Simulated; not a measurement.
**SnS: a listed cell, distorted in several ways**

A set of self-consistent runs on SnS under random distortions, further strains and shifts, distortions that keep the symmetry, to map its energy surface near the listed cell.

The COD cell was measured well above room temperature, so it is larger than a cold one.

Method: DFT PBEsol, scalar-relativistic, plane waves, PAW.

1 further run of the same task is left out (set aside as unsound or not needed).

## (1) The structure to begin with

The structure is orthorhombic, space group Cmcm (No. 63). The conventional cell has a = 4.148 Å, b = 11.480 Å, c = 4.177 Å, α = 90.00°, β = 90.00°, γ = 90.00°. Around Sn (site symmetry m2m) lie 5 S at 2.63 to 2.96 Å. S (site symmetry m2m) is surrounded by 5 Sn at 2.63 to 2.96 Å.

Structure file:

```cif
data_structure
_symmetry_space_group_name_H-M 'P 1'
_symmetry_Int_Tables_number 1
_cell_length_a 6.1032
_cell_length_b 6.1032
_cell_length_c 4.1770
_cell_angle_alpha 90.000
_cell_angle_beta 90.000
_cell_angle_gamma 140.268
_cell_volume 99.45
loop_
_atom_site_label
_atom_site_type_symbol
_atom_site_fract_x
_atom_site_fract_y
_atom_site_fract_z
_atom_site_occupancy
Sn1 Sn 0.88000 0.12000 0.25000 1
Sn2 Sn 0.12000 0.88000 0.75000 1
S1 S 0.65100 0.34900 0.25000 1
S2 S 0.34900 0.65100 0.75000 1
```

The structure comes from the Crystallography Open Database.

## (2) A distortion of lower symmetry

Against the listed cell: strain xx, yy, zz, yz, xz, xy = +6.7, +4.0, +3.4, -1.2, +0.0, +0.0 %; atoms moved by 0.06 Å root mean square, at most 0.08 Å.

input.yaml reads:

```yaml
crystal:
  lattice:
    - [2.21258468, -5.9686816, 0.0677894]
    - [2.21258468, 5.9686816, -0.0677894]
    - [0.0, -0.04933037, 4.3181826]
  atoms:
    - { symbol: Sn, position: [0.8856158184, 0.1117116698, 0.2552460741] }
    - { symbol: Sn, position: [0.1117116698, 0.8856158184, 0.7447539259] }
    - { symbol: S, position: [0.6510030194, 0.3516694924, 0.2517676496] }
    - { symbol: S, position: [0.3516694924, 0.6510030194, 0.7482323504] }
basis:
  ecutwfc: 420
kpoints:
  mp_grid: { grid: [8, 8, 8] }
hamiltonian:
  xc: pbesol
scf:
  occupations: { method: gaussian, width: 0.02 }
output:
  forces: true
  stress: true
  eigenvalues: true
```

The run is started by

```sh
dft run input.yaml --threads 1 --pin off --max-ram 1331MiB --backend cpu --events-out ev --progress --plain --runs-dir out
```

## (3) Random moves and strain, cell strained

input.yaml reads:

```yaml
crystal:
  lattice:
    - [2.04030396, -5.69430988, -0.0068731]
    - [2.06762636, 5.70418212, 0.0087397]
    - [0.00187965, 0.00568072, 4.07934174]
  atoms:
    - { symbol: Sn, position: [0.8722851137, 0.1172520126, 0.2542853723] }
    - { symbol: Sn, position: [0.1210094248, 0.8770233621, 0.745305243] }
    - { symbol: S, position: [0.6521104247, 0.3528943969, 0.2499042375] }
    - { symbol: S, position: [0.3545941657, 0.6528310995, 0.7505027532] }
basis:
  ecutwfc: 420
kpoints:
  mp_grid: { grid: [8, 8, 8] }
hamiltonian:
  xc: pbesol
scf:
  occupations: { method: gaussian, width: 0.02 }
output:
  forces: true
  stress: true
  eigenvalues: true
```

## (4) A change within a subgroup

input.yaml reads:

```yaml
crystal:
  lattice:
    - [1.87518226, -5.4825238, 0.0]
    - [2.10478226, 5.5654838, 0.0]
    - [0.0, 0.0, 4.04371193]
  atoms:
    - { symbol: Sn, position: [0.8882224485, 0.140887881, 0.25] }
    - { symbol: Sn, position: [0.1117775515, 0.859112119, 0.75] }
    - { symbol: S, position: [0.6668035537, 0.3751227506, 0.25] }
    - { symbol: S, position: [0.3331964463, 0.6248772494, 0.75] }
basis:
  ecutwfc: 420
kpoints:
  mp_grid: { grid: [8, 8, 8] }
hamiltonian:
  xc: pbesol
scf:
  occupations: { method: gaussian, width: 0.02 }
output:
  forces: true
  stress: true
  eigenvalues: true
```

## (5) A change within the space group

input.yaml reads:

```yaml
crystal:
  lattice:
    - [2.04882164, -5.4511058, 0.0]
    - [2.04882164, 5.4511058, 0.0]
    - [0.0, 0.0, 4.05791373]
  atoms:
    - { symbol: Sn, position: [0.8787316063, 0.1212683937, 0.25] }
    - { symbol: Sn, position: [0.1212683937, 0.8787316063, 0.75] }
    - { symbol: S, position: [0.6475288001, 0.3524711999, 0.25] }
    - { symbol: S, position: [0.3524711999, 0.6475288001, 0.75] }
basis:
  ecutwfc: 420
kpoints:
  mp_grid: { grid: [8, 8, 8] }
hamiltonian:
  xc: pbesol
scf:
  occupations: { method: gaussian, width: 0.02 }
output:
  forces: true
  stress: true
  eigenvalues: true
```

What does the calculation give? Wanted: for each run, case; energy; pressure; largest force.

As calculated:

| step | case | energy (meV/atom) | pressure (GPa) | largest force (eV/Å) | gap on the mesh (eV) |
| --- | --- | --- | --- | --- | --- |
| 2 | a distortion of lower symmetry | +0.0 | -9.6 | 1.32 | 0.70 |
| 3 | random moves and strain, cell strained | -238.2 | -2.1 | 0.22 | 0.37 |
| 4 | a change within a subgroup | -218.2 | 3.5 | 0.57 | 0.28 |
| 5 | a change within the space group | -232.6 | 1.0 | 0.37 | 0.57 |

Energies are counted from step 2, with the smearing taken to zero. 

**Reading.** Among the distorted cells of the listed formula and level the largest force, 1.32 eV/Å, comes in step 2, shared by 2 atoms. The pressure is 3.5 GPa in the smallest cell and -9.6 GPa in the largest; between them shape and moved atoms count too. Among the distorted cells of the listed formula and level the gap runs from 0.28 eV to 0.70 eV.

These are semilocal Kohn-Sham gaps, which aren't the measured quantity. Such gaps usually fall short of the measured ones.

Cost: 4 timed runs behind this (PBEsol single point; inputs of 4 atoms) took 24 s to 1.9 min of wall time each, on one thread (processor not recorded). The program was a development build.
